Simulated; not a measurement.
ScIn3: strain energy, fitted

ScIn3, Pm-3m, a = 4.493 Å. The structure is a COD entry; whether it is the stable form wasn't checked. The program: r2SCAN, PAW, 500 eV, Γ-centred 12×12×12 mesh on 4 atoms, Gaussian smearing 0.10 eV; no spin polarisation. Series: biaxial strain in the a-b plane, c and atoms relaxed; x is the strain in per cent. y is the free energy over the unstrained cell, V0 = 22.669 Å³/atom.

```tsv
x (%)	y (meV/atom)
-3.0	?
-2.0	7.03
-1.0	1.58
0.0	0.00
1.0	1.90
2.0	6.79
```

Problem. Fit y = c2 x² + c3 x³ to the other rows, turn c2 into a modulus, and predict the missing energy.

Solution. Least squares on the rows shown. y = 1.7282 x² − 0.012308 x³. In eV per unit strain² c2 is 17.28; M is the biaxial modulus (E = M V0 ε²): 17.28 × 160.2 / (22.669) = 122 GPa. At x = -3.0 the fit asked for gives 15.89 meV/atom. The run gave 16.39 meV/atom, so the fit is 0.50 meV/atom too low, 3.1 % of the span of the series, against an rms of 0.12 meV/atom on the fitted rows. The row lies outside the fitted range. With a term in x⁴ added, a fit to the same known rows predicts 15.69 meV/atom, further off still.

Wall time of the runs with 4 atoms in the input, where recorded: r2SCAN single point, 26 s on one thread of Arm Neoverse V2; r2SCAN cell relaxation (5 runs), 4.1 to 8.9 min each on one thread of Intel Xeon at 2.5 GHz (Skylake/Cascade Lake). This isn't a like-for-like benchmark. The hosts were shared, and the program was a development build.
